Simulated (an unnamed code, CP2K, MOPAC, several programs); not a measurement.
Energy against volume for KOH (P2_1) from a database of computed structures, at fixed shape and fractional coordinates, computed by several methods (PBE and r2SCAN, where shown, with plane waves in the unnamed code); the cell shown is that of r2SCAN. With free coordinates or axes held, a curve is too stiff, and on another method's shape its minimum isn't the method's own volume. Space group P2_1 (No. 4), monoclinic; conventional cell a = 3.922 Å, b = 3.965 Å, c = 5.591 Å, β = 110.4°, 13.58 Å³ an atom. K is surrounded by 5 O at 2.67–2.87 Å and 4 H at 2.67–2.73 Å; H is surrounded by 1 O at 0.97 Å and 4 K at 2.67–2.73 Å; O is surrounded by 1 H at 0.97 Å and 5 K at 2.67–2.87 Å. The values are computed, spin-unpolarised, and not measurements. Energies count from each curve's lowest point; fits are third-order Birch-Murnaghan.

Space group P2_1 (No. 4). a = 3.922 Å, b = 3.965 Å, c = 5.591 Å, α = 90.00°, β = 110.43°, γ = 90.00°

| atom | site | symmetry | x | y | z |
| --- | --- | --- | --- | --- | --- |
| K | 2a | 1 | 0.1403 | 0.2386 | 0.2796 |
| H | 2a | 1 | 0.4657 | 0.1027 | 0.9319 |
| O | 2a | 1 | 0.3932 | 0.2592 | 0.7890 |

Task: PBE, on the shape of its own relaxed cell, gives
```csv
V (Å³/atom),E (meV/atom)
13.628,8.03
14.063,1.90
14.498,0.00
14.933,1.68
15.368,6.51
```
What equilibrium volume and bulk modulus follow?

Result: V₀ = 14.50 Å³ an atom and B₀ = 44 GPa.

PBE/DZVP (CP2K), on the shape of the cell shown:
```tsv
V (Å³/atom)	E (meV/atom)
11.952	70.02
12.766	25.32
13.581	3.71
14.396	0.00
15.211	8.81
```
V₀ = 14.21 Å³ an atom and B₀ = 47 GPa.

light PBE (260 eV, its own mesh), on the shape of the cell shown:
```tsv
V (Å³/atom)	E (meV/atom)
12.495	27.64
13.038	19.98
13.581	8.08
14.125	0.00
14.668	11.93
15.211	15.52
```
The points scatter about a smooth fit, as a low cutoff and a light mesh can make them, so no fit is quoted.

PM7 (MOPAC), on the shape of the cell shown, as a cluster of 108 atoms at the zone centre:
```tsv
V (Å³/atom)	E (meV/atom)
11.952	408.12
12.766	233.95
13.581	117.24
14.396	41.72
15.211	0.00
```
The lowest point is an end point, so the minimum isn't bracketed.

PBE/SZV (CP2K), on the shape of the cell shown:
```
V (Å³/atom)  E (meV/atom)
     11.952        218.57
     12.766        123.86
     13.581         60.48
     14.396         21.39
     15.211          0.00
```
The lowest point is an end point, so the minimum isn't bracketed.

Wall time of the runs: PBE single point in the unnamed code (11 runs, 6 atoms), 0.54 to 4.8 s each on 2 threads. They ran on Arm Neoverse V2. The hosts were shared, and the unnamed code was a development build.
